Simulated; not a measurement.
# Notes on SrHI

```xyz
6
Lattice="4.3866 0.0000 0.0000 0.0000 4.3866 0.0000 0.0000 0.0000 8.4801" Properties=species:S:1:pos:R:3 pbc="T T T"
Sr    0.0000    2.1933    1.6960
Sr    2.1933    0.0000    6.7841
H     0.0000    0.0000    0.0000
H     2.1933    2.1933    0.0000
I     0.0000    2.1933    5.9361
I     2.1933    0.0000    2.5440
```

Single point with PBE, no spin polarisation. Cutoff 420 eV, PAW datasets, 6×6×3 Γ-centred k mesh, fermi-dirac filling (width 0.1 eV).

- Charges: Bader charges in e: Sr +1.48, H -0.70, I -0.78. In the mean Sr gives up most and I takes most.
- Electronic structure: The gap is 2.24 eV, direct at the points sampled.
- Formation energy: -1.00 eV an atom against the elements' usual phases (free molecules for gases, crystals otherwise, with no correction for O₂ or N₂), so it is bound against them; other compounds may still compete. Relaxing would lower it.
- Contacts: Sr–H at 2.77 Å: least valence density 0.09 e/Å³ and ELF 0.08 there, a closed-shell (ionic or weak) contact. H–H at 3.10 Å: least valence density 0.04 e/Å³ and ELF 0.09 there, a closed-shell (ionic or weak) contact. Sr–I at 3.22 Å: least valence density 0.14 e/Å³ and ELF 0.10 there, a closed-shell (ionic or weak) contact. These are pseudo-fields; inside the PAW spheres they differ from the all-electron ones.
- Stress: The pressure is 0.9 GPa (compression positive), so with the atoms held at these fractions the cell would first expand; the forces are large, so a full relaxation may end otherwise. The principal stresses -1.8, 2.3, 2.3 GPa differ, so its shape would change too.
- Forces: The largest is on Sr1 (and as large on other atoms): 1.75 eV/Å, components (0.00, 0.00, -1.75). It makes 52° with the line to a nearest neighbour, H3 at 2.77 Å.

Origin: a database entry at a rescaled volume. Caveats: no spin-orbit coupling, which can shift this gap by tenths of an eV; atoms or cell far from equilibrium.

Cost: the run behind this (6 atoms in its input) took 55 s on one thread (processor not recorded). The program was a development build.
